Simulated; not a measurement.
# Cu3N (Pm-3m): a series of runs

The runs below take Cu3N through single point, with PBE.

Everything below comes from runs of the program. Logs are shortened: lines on timing, memory, paths and dates and some standing lists are left out, and cuts for length are marked.

## Step 1: The crystal as given

It takes space group Pm-3m (No. 221, cubic). The conventional cell has a = 3.807 Å, b = 3.807 Å, c = 3.807 Å, α = 90.00°, β = 90.00°, γ = 90.00°. Cu (site symmetry 4/mmm) is surrounded by 2 N at 1.90 Å. N (site symmetry m-3m) is surrounded by 6 Cu at 1.90 Å.

## Step 2: Single point, PBE

The input, input.yaml:

```yaml
crystal:
  lattice:
    - [3.807, 0.0, 0.0]
    - [0.0, 3.807, 0.0]
    - [0.0, 0.0, 3.807]
  atoms:
    - { symbol: Cu, position: [0.0, 0.0, 0.5] }
    - { symbol: Cu, position: [0.0, 0.5, 0.0] }
    - { symbol: Cu, position: [0.5, 0.0, 0.0] }
    - { symbol: "N", position: [0.0, 0.0, 0.0] }
hamiltonian:
  xc: pbe
  pseudopotentials: { kind: paw }
kpoints:
  mp_grid: { grid: [7, 7, 7] }
scf:
  occupations: { method: gaussian, width: 0.019 }
output:
  forces: true
  stress: true
  eigenvalues: true
```

Potentials or basis: built-in PAW.

Command:

```console
> dft run input.yaml --threads 2 --pin off --max-ram 5632MiB --backend cpu --events-out ev --progress --plain --runs-dir out
```

The program printed:

```text
Warning: RAYON_NUM_THREADS=2 ignored (pool sized by the plan → 2); use --threads N
Engine: dft, x86_64-unknown-linux-gnu
Pseudopotentials: kind: paw
Pseudopotential: Cu, paw, valence charge 19, recommended cutoff 420 eV (normal), Cu.paw
Pseudopotential: N, paw, valence charge 5, recommended cutoff 420 eV (normal), N.paw
Functional definition: PBE
  parameter kappa = 0.804
  parameter beta = 0.06672455060314922
  exchange = pbe_x(kappa = kappa, mu = beta*pi^2/3)
  correlation = pbe_c(beta = beta)
Crystal: 4 atoms, lattice volume = 55.176 Å³
Basis set: ecut = 420 eV, 1045 PW (Γ), exchange–correlation on 54×54×54 points (8 copies of the dense FFT grid, shifted against one another)
Bands: 38, of which v1, the nominal top of the filled ones, is band 31 counted from 1 (30 counted from 0)
Symmetry: 48 space group operations
Space group: Pm-3m (ITA 221), of the structure as read, at distance tolerance 3.8e-5 Å
k-points: 20 of 343
Non-local potential: Cu, projectors of the file, l = 0: 3, l = 1: 2, l = 2: 3, l = 3: 1
Non-local potential: N, projectors of the file, l = 0: 2, l = 1: 2, l = 2: 1
PAW form: soft (Blöchl's): semilocal exchange-correlation on the pseudo side does not see the compensation charge
PAW one-centre angular grid: Cu, 590 points (default); XC on 64 Gauss nodes
PAW one-centre angular grid: N, 110 points (default); XC on 64 Gauss nodes
Initial density: superposition of atomic densities (neutral atoms: chi_scale 0, normalization atom), corrected by the library's trained network
Initial wavefunctions: pseudopotential atomic-orbital guess
Functional: x = pbe(κ = 0.804, μ = 0.2195149727645171), c = pbe(β = 0.06672455060314922)
SCF iter   1: F=—  HF=-20258.333798 eV  |F-HF|=—  |Δ(HF+E_count)|=         —  Δρ=3.24e-3  dr2=2.79e-3  ethr=1.77e-3  ⟨swp⟩=5.5  Hψ=2638  notcnv=0
preconditioner: auto → Resta (q_TF=auto, 2.782 Å⁻¹)  ε∞=11.0  [insulator: Δε(μ)=0.978 eV  Ē_g=9.722 eV  σ=0.019 eV  W_gap=1.00  n_scr=18 (ndim 8)  ℏωp=30.8 eV  f_vac=0.120  D(μ)=0.00/eV (n_scr^D=0)  ε∞_Penn≈11.0]
SCF iter   2: F=—  HF=-20258.334142 eV  |F-HF|=—  |Δ(HF+E_count)|=   3.44e-4  Δρ=1.74e-3  dr2=6.56e-4  ethr=4.50e-6  ⟨swp⟩=2.5  Hψ=1645  notcnv=0  defer=38
SCF iter   3: F=—  HF=-20258.334060 eV  |F-HF|=—  |Δ(HF+E_count)|=   8.19e-5  Δρ=1.11e-3  dr2=3.77e-4  ethr=1.06e-6  ⟨swp⟩=2.0  Hψ=1353  notcnv=0  defer=18
automatic band count: iteration 3 solves 37 bands in place of 38: the levels show a gap, and the empty bands left out lie too high to hold charge; the band table lists the bands solved (type scf.n_extra_bands for more)
SCF iter   4: F=—  HF=-20258.334059 eV  |F-HF|=—  |Δ(HF+E_count)|=   1.46e-6  Δρ=4.41e-4  dr2=5.54e-5  ethr=6.08e-7  ⟨swp⟩=2.4  Hψ=942  notcnv=0  defer=18
SCF iter   5: F=—  HF=-20258.334044 eV  |F-HF|=—  |Δ(HF+E_count)|=   1.51e-5  Δρ=1.49e-4  dr2=1.00e-5  ethr=8.94e-8  ⟨swp⟩=2.0  Hψ=1031  notcnv=0  defer=18
SCF iter   6: F=—  HF=-20258.334048 eV  |F-HF|=—  |Δ(HF+E_count)|=   4.62e-6  Δρ=3.71e-5  dr2=8.84e-7  ethr=1.62e-8  ⟨swp⟩=2.0  Hψ=943  notcnv=0  defer=18
SCF iter   7: F=—  HF=-20258.334049 eV  |F-HF|=—  |Δ(HF+E_count)|=   7.14e-7  Δρ=1.94e-5  dr2=1.45e-7  ethr=1.43e-9  ⟨swp⟩=2.0  Hψ=949  notcnv=0  defer=18
SCF iter   8: F=-20258.334049 eV  HF=-20258.334049 eV  |F-HF|=6.70e-9  |Δ(HF+E_count)|=   1.17e-7  Δρ=2.32e-6  dr2=3.52e-9  ethr=1.61e-10  ⟨swp⟩=6.0  Hψ=2812  notcnv=0
SCF 1 converged in 8 iterations: F = -20258.334049 eV  dr2 = 3.52e-9
SCF converged after 8 iterations
Free energy (F): -20258.334049 eV
Harris-Foulkes:  -20258.334049 eV  (|F-HF|=6.70e-9)
Internal energy: -20258.334049 eV  (E = F + TS)
E sigma→0 (E₀):  -20258.334049 eV
Fermi energy:    11.505243 eV
--- Per-component energies (eV) ---
  E_band       = -1385.529192
  E_kinetic    = 1028.044728
  E_local      = -15423.751882  (includes V_loc(G=0)·N_el)
  E_nonlocal   = 1225.670900
  E_hartree    = 6795.327478
  E_xc         = -325.362401
  E_vxc        = -418.563758  (∫ρ·V_xc dr)
  E_paw        = -5123.202197  (= ΣΔE_a)
  E_vpaw       = -1387.586106  (= ΣTr[D̂ρ^β])
  E_aug_tail   = 0.000981  (compensation charges beyond the density's cutoff)
  E_ewald      = -8435.061658
  E_smearing   = -0.000000  (= −TS)
  E_closure    = 0.000000  (closes the sum)
  Σ components = -20258.334049   (vs F -20258.334049, Δ=0.00e0)
--- Forces (eV/Å), atoms counted from 1 ---
  atom   1  Cu     0.00000000    -0.00000000     0.00000000
  atom   2  Cu     0.00000000     0.00000000     0.00000000
  atom   3  Cu    -0.00000000    -0.00000000     0.00000000
  atom   4  N     -0.00000000     0.00000000    -0.00000000
  max |Σ_I F_I| component: 9.64e-29 eV/Å
--- Stress (GPa, compression-positive) ---
        1.840921       0.000000      -0.000000
       -0.000000       1.840921       0.000000
        0.000000       0.000000       1.840921
  P = ⅓ Tr σ = 1.8409 GPa (18.409 kbar)
--- Band table (eV; the first three rows and the last of 20) ---
  k-point 0: bands = ["-101.3264", "-101.3196", "-101.3196", "-58.9103", "-58.9103", "-58.9103", "-58.6110", "-58.6110", "-58.6110", "-58.6073", "-58.6073", "-58.6073", "-5.6674", "5.9671", "6.4251", "6.4251", "6.4251", "7.3751", "7.3751", "7.3751", "7.7980", "7.7980", "8.7180", "8.7180", "8.9217", "8.9217", "8.9217", "9.4460", "9.4460", "9.4460", "9.4988", "12.2815", "16.5486", "16.5486", "17.8473", "17.8473", "17.8473"]
  k-point 1: bands = ["-101.3261", "-101.3199", "-101.3197", "-58.9102", "-58.9102", "-58.9101", "-58.6113", "-58.6109", "-58.6109", "-58.6076", "-58.6076", "-58.6073", "-5.5932", "5.5595", "6.2213", "6.2213", "6.3008", "7.3961", "7.5747", "7.5747", "7.8094", "7.8841", "8.7197", "8.8999", "8.9234", "8.9234", "8.9675", "9.4460", "9.4478", "9.5027", "9.5027", "12.5035", "15.6923", "16.6720", "17.9447", "17.9447", "18.8699"]
  k-point 2: bands = ["-101.3253", "-101.3207", "-101.3196", "-58.9099", "-58.9099", "-58.9096", "-58.6120", "-58.6106", "-58.6106", "-58.6082", "-58.6082", "-58.6074", "-5.4164", "4.5006", "5.9164", "5.9164", "6.6796", "7.4456", "7.8023", "7.8464", "7.8464", "8.1097", "8.7214", "8.8485", "8.9271", "8.9271", "9.0288", "9.3049", "9.4462", "9.6632", "9.6632", "12.8325", "14.8488", "17.0631", "18.1880", "18.1880", "20.5798"]
  k-point 19: bands = ["-101.3221", "-101.3218", "-101.3218", "-58.9457", "-58.8907", "-58.8907", "-58.6258", "-58.6256", "-58.6256", "-58.5945", "-58.5945", "-58.5943", "-4.4210", "3.5229", "3.5229", "3.5393", "7.6850", "8.2142", "8.2432", "8.2432", "8.3005", "8.3005", "8.3353", "9.0772", "9.0772", "9.2676", "9.2676", "9.4126", "10.4418", "11.0189", "11.0189", "12.5923", "12.5923", "12.7610", "17.8351", "18.5953", "19.1223"]
```

It took 3.4 s on 2 threads of Intel Xeon at 2.50GHz (Skylake/Cascade Lake), shared host; peak memory 0.36 GiB.

What came out:

```
Free energy            : -20258.3340 eV
Pressure               : 1.8 GPa
Band gap on the k mesh : 0.97 eV, indirect (least direct gap 1.35 eV)
```

Levels at points of the mesh, in eV from the valence-band top:
```
           k point  band 27  band 28  band 29  band 30  band 31  band 32  band 33  band 34  band 35  band 36
(0.00, 0.00, 0.00)    -2.10    -1.57    -1.57    -1.57    -1.52     1.26     5.53     5.53     6.83     6.83
```

Caveat: odd divisions of the mesh miss points on the zone boundary, where band edges often lie, so the gap on the mesh can be too wide.

## Step 3: Single point, PBE

Changes to input.yaml since step 2:

```diff
@@ -16,3 +16,3 @@
 scf:
-  occupations: { method: gaussian, width: 0.019 }
+  occupations: { method: gaussian, width: 0.02 }
 output:
@@ -21 +21,5 @@
   eigenvalues: true
+  write_density: true
+  write_potential: true
+  elf: true
+  volumetric_format: npy
```

Potentials or basis: built-in PAW.

Command:

```console
> dft run input.yaml --threads 2 --pin off --max-ram 5632MiB --backend cpu --events-out ev --progress --plain --runs-dir out
```

It took 4 s on 2 threads of Intel Xeon at 2.50GHz (Skylake/Cascade Lake), shared host; peak memory 0.36 GiB.

Results (log left out):

* Free energy: -20258.3340 eV
* Pressure: 1.8 GPa
* Band gap on the k mesh: 0.97 eV, indirect (least direct gap 1.35 eV)

Levels at points of the mesh, in eV from the valence-band top:
| k point | band 29 | band 30 | band 31 | band 32 | band 33 | band 34 |
| --- | --- | --- | --- | --- | --- | --- |
| (0.00, 0.00, 0.00) | -1.57 | -1.57 | -1.52 | 1.26 | 5.53 | 5.53 |

Caveat: odd divisions of the mesh miss points on the zone boundary, where band edges often lie, so the gap on the mesh can be too wide.

## Step 4: Single point, PBE

Changes to input.yaml since step 3:

```diff
@@ -16,3 +16,3 @@
 scf:
-  occupations: { method: gaussian, width: 0.02 }
+  occupations: { method: gaussian, width: 0.021 }
 output:
@@ -21,5 +21 @@
   eigenvalues: true
-  write_density: true
-  write_potential: true
-  elf: true
-  volumetric_format: npy
```

Command:

```console
> dft run input.yaml --threads 2 --pin off --max-ram 5632MiB --backend cpu --events-out ev --progress --plain --runs-dir out
```

Wall time 3.2 s (2 threads of Intel Xeon at 2.50GHz (Skylake/Cascade Lake), shared host); peak memory 0.36 GiB.

It converged, with:

- Free energy: -20258.3340 eV
- Pressure: 1.8 GPa
- Band gap on the k mesh: 0.97 eV, indirect (least direct gap 1.35 eV)

Levels at points of the mesh, in eV from the valence-band top:
| k point | band 27 | band 28 | band 29 | band 30 | band 31 | band 32 | band 33 | band 34 | band 35 | band 36 |
| --- | --- | --- | --- | --- | --- | --- | --- | --- | --- | --- |
| (0.00, 0.00, 0.00) | -2.10 | -1.57 | -1.57 | -1.57 | -1.52 | 1.26 | 5.53 | 5.53 | 6.83 | 6.83 |

Caveat: odd divisions of the mesh miss points on the zone boundary, where band edges often lie, so the gap on the mesh can be too wide.

## Step 5: Single point, PBE

Changes to input.yaml since step 4:

```diff
@@ -16,3 +16,3 @@
 scf:
-  occupations: { method: gaussian, width: 0.021 }
+  occupations: { method: gaussian, width: 0.022 }
 output:
```

Command:

```console
> dft run input.yaml --threads 2 --pin off --max-ram 5632MiB --backend cpu --events-out ev --progress --plain --runs-dir out
```

Wall time 3.5 s (2 threads of Intel Xeon at 2.50GHz (Skylake/Cascade Lake), shared host); peak memory 0.36 GiB.

It converged, with:

| Quantity | Value |
| --- | --- |
| Free energy | -20258.3340 eV |
| Pressure | 1.8 GPa |
| Band gap on the k mesh | 0.97 eV, indirect (least direct gap 1.35 eV) |

Levels at points of the mesh, in eV from the valence-band top:
```tsv
k point	band 29	band 30	band 31	band 32	band 33	band 34
(0.00, 0.00, 0.00)	-1.57	-1.57	-1.52	1.26	5.53	5.53
```

Caveat: odd divisions of the mesh miss points on the zone boundary, where band edges often lie, so the gap on the mesh can be too wide. Expect the measured gap to be larger: semilocal functionals such as PBE lack the derivative discontinuity.

## Step 6: Single point, PBE

Changes to input.yaml since step 5:

```diff
@@ -16,3 +16,3 @@
 scf:
-  occupations: { method: gaussian, width: 0.022 }
+  occupations: { method: gaussian, width: 0.023 }
 output:
@@ -21 +21,5 @@
   eigenvalues: true
+  write_density: true
+  write_potential: true
+  elf: true
+  volumetric_format: npy
```

Potentials or basis: built-in PAW.

Command:

```console
> dft run input.yaml --threads 2 --pin off --max-ram 5632MiB --backend cpu --events-out ev --progress --plain --runs-dir out
```

It took 4.6 s on 2 threads of Intel Xeon at 2.50GHz (Skylake/Cascade Lake), shared host; peak memory 0.36 GiB.

It converged, with:

* Free energy: -20258.3340 eV
* Pressure: 1.8 GPa
* Band gap on the k mesh: 0.97 eV, indirect (least direct gap 1.35 eV)

Levels at points of the mesh, in eV from the valence-band top:
```tsv
k point	band 28	band 29	band 30	band 31	band 32	band 33	band 34	band 35
(0.00, 0.00, 0.00)	-1.57	-1.57	-1.57	-1.52	1.26	5.53	5.53	6.83
```

Caveat: odd divisions of the mesh miss points on the zone boundary, where band edges often lie, so the gap on the mesh can be too wide.

## Step 7: Overview

```tsv
smearing	gap on the mesh (eV)	pressure (GPa)
gaussian 0.019 eV	0.97	1.8
gaussian 0.02 eV	0.97	1.8
gaussian 0.021 eV	0.97	1.8
gaussian 0.022 eV	0.97	1.8
gaussian 0.023 eV	0.97	1.8
```

Alike in all rows: task single point; level PBE; potentials or basis built-in PAW; no spin polarisation; cell as given; k mesh 7 × 7 × 7; cutoff (eV) 420.

On the cell as given the gap runs from 0.97 eV (PBE) to 0.97 eV (PBE).

Caveats: odd divisions of the mesh miss points on the zone boundary, where band edges often lie, so the gap on the mesh can be too wide.

Absolute energies hang on the potentials; compare differences alone.
